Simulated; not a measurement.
The system is BaNi2P2.

```xyz
5
Lattice="-1.9547 1.9547 6.0411 1.9547 -1.9547 6.0411 1.9547 1.9547 -6.0411" Properties=species:S:1:pos:R:3 pbc="T T T"
Ba    0.0000    0.0000    0.0000
Ni    1.9547    0.0000    3.0206
Ni    0.0000    1.9547    3.0206
P     0.0000    0.0000    4.0987
P     0.0000    0.0000    7.9836
```

The cell is a database's computed one.

```yaml
Program: an electronic-structure code
Task: single point
Functional: PBEsol
Potentials_or_basis: built-in PAW
Cutoff: "420 eV (not typed: the program's choice for these potentials)"
k_mesh: 10 × 10 × 10
Occupations: fermi-dirac, width 0.05 eV
Spin: collinear spin, ferromagnetic start
Starting_moments: "[0.0, 1.0, 1.0, 0.0, 0.0] μB"
```

On this cell: pressure -3.0 GPa; largest force 0.124 eV/Å; net moment 0.00 μB per cell; band gap on the k mesh none (metal or under the smearing width).

The same run follows on a disturbed copy (atoms moved at random, drawn with an rms of 0.05 Å):

```
CELL_PARAMETERS angstrom
-1.95475 1.95475 6.04113
1.95475 -1.95475 6.04113
1.95475 1.95475 -6.04113
ATOMIC_POSITIONS crystal
Ba 0.00289 0.00250 0.01146
Ni 0.26050 0.76238 0.52290
Ni 0.74341 0.23707 0.48292
P 0.33955 0.34086 0.00797
P 0.67768 0.66081 0.02051
```

**Question.** What changes?

**Answer.** The energy (extrapolated to zero smearing) moves by +6.7 meV/atom; pressure -2.6 GPa; largest force 0.527 eV/Å; net moment 0.00 μB per cell; band gap on the k mesh none (metal or under the smearing width).

Forces in eV/Å, atoms in the order of the input:
```
Ba  -0.026  0.036  0.074
Ni  -0.274  0.207 -0.228
Ni   0.413  0.310 -0.107
P    0.234 -0.227  0.343
P   -0.346 -0.325 -0.082
```

Stress tensor (GPa, compression positive):
```
-2.19  0.16  0.99
 0.16 -2.49  0.04
 0.99  0.04 -3.10
```

Caveats: the PAW data sets come from PBE, with cores solved anew for the run's functional, which leaves a small shift of forces and pressure; the starting moments weren't kept.

Run times: of two timed runs behind this (PBEsol single point; inputs of 5 atoms), the shorter needed 53 s of wall time and the longer 6.2 min, on one thread of Intel Xeon at 2.3 GHz. Launch command: `dft run input.yaml --threads 1 --pin off --max-ram 3584MiB --backend cpu --events-out ev --progress --plain --runs-dir out`. The hosts were shared with other jobs. The program was a development build.
